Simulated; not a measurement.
A sound run on NaVSe2 (R-3m), no U (DFT, PBE, PAW with the program's default frozen-core files, scalar-relativistic):

```yaml
crystal:
  lattice:
    - [1.8815272839, 1.0863002838, 6.7705448474]
    - [-1.8815272839, 1.0863002838, 6.7705448474]
    - [0.0, -2.1726005677, 6.7705448474]
  atoms:
    - { symbol: Na, position: [0.5, 0.5, 0.5] }
    - { symbol: V, position: [0.0, 0.0, 0.0], spin: 2.0 }
    - { symbol: Se, position: [0.2638869, 0.2638869, 0.2638869] }
    - { symbol: Se, position: [0.7361131, 0.7361131, 0.7361131] }
magnetization:
  spin_polarized: true
kpoints:
  mp_grid: { grid: [9, 9, 9] }
scf:
  occupations: { method: fermi_dirac, width: 0.05 }
hamiltonian:
  xc: pbe
  pseudopotentials: { kind: paw }
output:
  forces: true
  stress: true
  eigenvalues: true
  hubbard: { sites: [{ species: V, l: d }] }
  populations: true
  write_density: true
  write_potential: true
  elf: true
  volumetric_format: npy
```

It converged in 14 iterations. Site moments (μB): Na1 0.00, V2 1.87, Se3 -0.07, Se4 -0.07. Cell moment 2.00 μB. Pressure 0.76 GPa.

The input is then changed, output keys apart:

```diff
+  lower_state_search: standard
```

What happens?

The calculation finished and met its thresholds. Free energy -15340.4438 eV against -15340.4438 eV, cell moment 2.00 μB, pressure 0.76 GPa. The change did no harm here: the energy is that of the sound run to 1 meV per atom.
```
basis.fft_grid_basis auto: the FFT boxes are laid along the combinations [[1, 0, -1], [0, 1, -1], [0, 0, 1]] of the cell's own vectors, 3.763, 3.763 and 7.111 Å long. The dense box has 27×27×48 points. Along the cell's own vectors, as sized, it would have 48×48×48, 3.16 times as many. Of the 12 symmetry operations that the crystal satisfies within crystal.symmetry.tolerance (time reversal apart; o …
Engine: dft
Pseudopotentials: kind: paw
Pseudopotential: Na, paw, valence charge 9, recommended cutoff 420 eV (normal), Na.paw
Pseudopotential: V, paw, valence charge 13, recommended cutoff 420 eV (normal), V.paw
Pseudopotential: Se, paw, valence charge 16, recommended cutoff 420 eV (normal), Se.paw
Functional definition: PBE
  parameter kappa = 0.804
  parameter beta = 0.06672455060314922
  exchange = pbe_x(kappa = kappa, mu = beta*pi^2/3)
  correlation = pbe_c(beta = beta)
Crystal: 4 atoms, lattice volume = 83.030 Å³
Basis set: ecut = 420 eV, 1655 PW (Γ), FFT grids on a1−a3, a2−a3, a3, exchange–correlation on 54×54×96 points (8 copies of the dense FFT grid, shifted against one another)
Bands: 34, of which v1, the nominal top of the filled ones, is band 27 counted from 1 (26 counted from 0)
Symmetry: 12 space group operations
[...]
        0.000000       0.616249      -0.000000
        0.000000      -0.000000       1.050386
  P = ⅓ Tr σ = 0.7610 GPa (7.610 kbar)
--- Band table (eV; the first three rows and the last of 170) ---
  k-point 0 ↑: bands = ["-56.3350", "-43.2519", "-38.5088", "-38.5088", "-38.5081", "-38.5081", "-38.5005", "-38.5005", "-38.4996", "-38.4996", "-38.4952", "-38.4951", "-30.1896", "-30.1709", "-30.1709", "-15.1755", "-15.1669", "-15.1669", "-4.9800", "-3.8219", "3.5373", "5.8559", "5.8559", "7.7902", "8.1136", "8.1136", "8.3704", "8.3704", "8.4510", "11.1607", "11.1607", "11.7560", "13.1248", "16.1719"]
  k-point 1 ↑: bands = ["-56.3349", "-43.2518", "-38.5087", "-38.5087", "-38.5081", "-38.5080", "-38.5005", "-38.5005", "-38.4996", "-38.4996", "-38.4951", "-38.4950", "-30.1890", "-30.1737", "-30.1716", "-15.1747", "-15.1704", "-15.1677", "-4.8747", "-3.7909", "3.6878", "5.5641", "5.8936", "7.2422", "7.6559", "7.8942", "8.2657", "8.7054", "8.7215", "10.6035", "11.0466", "12.3846", "13.8938", "15.8749"]
  k-point 2 ↑: bands = ["-56.3345", "-43.2514", "-38.5085", "-38.5085", "-38.5082", "-38.5079", "-38.5005", "-38.5005", "-38.4997", "-38.4996", "-38.4950", "-38.4949", "-30.1877", "-30.1807", "-30.1732", "-15.1794", "-15.1724", "-15.1697", "-4.5854", "-3.7132", "4.0929", "5.0179", "5.8828", "5.9789", "7.1623", "7.6534", "8.1836", "8.8845", "8.8893", "10.2123", "10.9032", "13.3834", "14.1689", "15.6541"]
  k-point 84 ↓: bands = ["-54.3822", "-43.2531", "-38.5239", "-38.5239", "-38.5235", "-38.5234", "-38.5136", "-38.5136", "-38.5128", "-38.5128", "-38.5066", "-38.5066", "-28.2716", "-28.2315", "-28.2291", "-15.1780", "-15.1710", "-15.1682", "-4.7879", "-4.0157", "4.7007", "5.4930", "6.3160", "6.7802", "7.4380", "7.9280", "10.0496", "10.2870", "10.7398", "11.3824", "11.8647", "14.1928", "14.4686", "14.9220"]
--- Löwdin populations: 4 sites ---
  site symbol       q [e]    m [muB]
     0     Na      8.3455     0.0058
     1      V     12.2125     2.2311
     2     Se     16.6439    -0.1342
     3     Se     16.6439    -0.1342
  spilling = 0.002852 (of n_electrons = 54.000000)
```

Run times: of two timed runs behind this (inputs of 4 atoms), the shorter took 15 s of wall time and the longer 22 s, on 2 threads of AMD EPYC 7R43 (Zen 3). Launch command: `dft run input.yaml --threads 2 --pin off --max-ram 6144MiB --backend cpu --events-out ev --progress --plain --runs-dir out`. The hosts were shared, so the times are rough. The program was a development build.
